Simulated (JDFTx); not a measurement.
Runs of JDFTx 1.7.0 (patched build) on Co. It takes space group P6_3/mmc (No. 194, hexagonal). The conventional cell has a = 2.472 Å, b = 2.472 Å, c = 4.021 Å, α = 90.00°, β = 90.00°, γ = 120.00°. Around Co (site symmetry -6m2) lie 12 Co at 2.47 Å. 

| fixed moment (μB) | pressure (GPa) | moment (μB) |
| --- | --- | --- |
| 2.0 | -2.9 | 2.00 |
| 4.0 | (a) | 4.00 |
| 1.0 | -5.9 | 1.00 |
| 5.0 | 29.5 | 5.00 |
| 3.0 | 3.2 | 3.00 |

Alike in all rows: task single point; level PBE; potentials or basis PseudoDojo-SR-PBE-0.5-standard with smoothed tails; spin collinear, ferromagnetic start; cell as given; k mesh 8 × 8 × 5; cutoff (eV) 1306; smearing fermi-dirac 0.05 eV; the mesh is coarse, so values aren't converged.

Q: Estimate the missing entries.

A: (a) 13.7.

Caveats: all runs use coarse meshes; the total moment is fixed, so each spin has its own Fermi level; the moment is held away from its start (some runs); the pressure on the cell as given is tens of GPa (some runs).

Cost: 5 timed runs behind this (PBE single point; inputs of 2 atoms) needed 76 to 81 s of wall time each (median 79 s), on one thread of Intel Xeon Platinum 8488C (Sapphire Rapids). Launch command: `jdftx -c 1 -i Co.in -o Co.out`. The hosts were shared with other jobs, which can slow a run.
